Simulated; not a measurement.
A plane-wave DFT run (scalar-relativistic PAW potentials unless the input names others): input and command.

```yaml
crystal:
  lattice:
    - [0.0, 2.0419343851, 1.9806763535]
    - [2.0419343851, 0.0, 1.9806763535]
    - [2.0419343851, 2.0419343851, 0.0]
  atoms:
    - { symbol: Au, position: [0.0, 0.0, 0.0] }
basis:
  ecutwfc: 420
kpoints:
  mp_grid: { grid: [26, 26, 26] }
hamiltonian:
  xc: pbesol
  hubbard: { sites: [{ species: Au, l: d, u_eff: 20.0 }] }
scf:
  occupations: { method: gaussian, width: 0.15 }
  max_iter: 50
output:
  forces: true
  eigenvalues: true
  stress: true
```

```bash
dft run input.yaml --threads 2 --pin off --max-ram 5120MiB --backend cpu --events-out ev --progress --plain --runs-dir out
```

Abridged log:
```
Basis set: ecut = 420 eV, 331 PW (Γ), exchange–correlation on 40×40×40 points (8 copies of the dense FFT grid, shifted against one another)
Bands: 14, of which v1, the nominal top of the filled ones, is band 10 counted from 1 (9 counted from 0)
Symmetry: 16 space group operations
k-points: 1330 of 17576
SCF iter   1: F=—  HF=-13005.793773 eV  |F-HF|=—  |Δ(HF+E_count)|=         —  Δρ=1.92e-2  dr2=6.15e-2  ethr=3.19e-4  ⟨swp⟩=1.0  Hψ=118544  notcnv=0
SCF iter   2: F=—  HF=-13005.782968 eV  |F-HF|=—  |Δ(HF+E_count)|=   1.08e-2  Δρ=1.20e-2  dr2=2.32e-2  ethr=3.19e-4  ⟨swp⟩=1.0  Hψ=18620  notcnv=0
SCF iter   3: F=—  HF=-13005.775821 eV  |F-HF|=—  |Δ(HF+E_count)|=   7.15e-3  Δρ=1.32e-3  dr2=1.25e-4  ethr=1.22e-4  ⟨swp⟩=2.0  Hψ=24782  notcnv=0
SCF iter   4: F=—  HF=-13005.775996 eV  |F-HF|=—  |Δ(HF+E_count)|=   1.76e-4  Δρ=1.78e-4  dr2=5.09e-6  ethr=6.60e-7  ⟨swp⟩=2.2  Hψ=30434  notcnv=0
SCF iter   5: F=—  HF=-13005.775986 eV  |F-HF|=—  |Δ(HF+E_count)|=   1.10e-5  Δρ=4.05e-5  dr2=2.07e-7  ethr=2.68e-8  ⟨swp⟩=2.7  Hψ=30212  notcnv=0
SCF iter   6: F=-13005.775985 eV  HF=-13005.775985 eV  |F-HF|=4.84e-9  |Δ(HF+E_count)|=   6.31e-8  Δρ=7.51e-6  dr2=6.93e-9  ethr=5.26e-10  ⟨swp⟩=4.9  Hψ=75234  notcnv=0
SCF 1 converged in 6 iterations: F = -13005.775985 eV  dr2 = 6.93e-9
SCF converged after 6 iterations
Free energy (F): -13005.775985 eV
Harris-Foulkes:  -13005.775985 eV  (|F-HF|=4.84e-9)
Internal energy: -13005.774034 eV  (E = F + TS)
E sigma→0 (E₀):  -13005.775010 eV
Entropy (-TS):   -0.001951 eV (-1.951 meV/atom)
Fermi energy:    20.200203 eV
--- Forces (eV/Å), atoms counted from 1 ---
  atom   1  Au     0.00000000     0.00000000     0.00000000
--- Stress (GPa, compression-positive) ---
       18.134499       0.000000       0.000000
        0.000000      18.134499       0.000000
        0.000000       0.000000      19.258638
  P = ⅓ Tr σ = 18.5092 GPa (185.092 kbar)
Occupation matrices written to <dir>
```

**Question.** What is wrong with this input?

**Answer.** The fault is an enormous or negative U (hamiltonian.hubbard: not typed → {"sites": [{"species": "Au", "l": "d", "u_eff": 20.0}]}, the first being the value of the sound run). Setting it back cures it. The run converged all the same, with an energy at zero smearing 1.3 eV/atom above the reference's (the Hamiltonian itself differs), pressure 18.51 GPa, largest force 0.000 eV/Å, no gap on the mesh, so convergence alone doesn't show that an input is right. A reference run from the same start on usual settings converged with pressure 5.70 GPa, largest force 0.000 eV/Å, no gap on the mesh.

The run took 37 s on 2 threads of AMD EPYC (Zen 3), on a shared host, peak memory 0.62 GiB.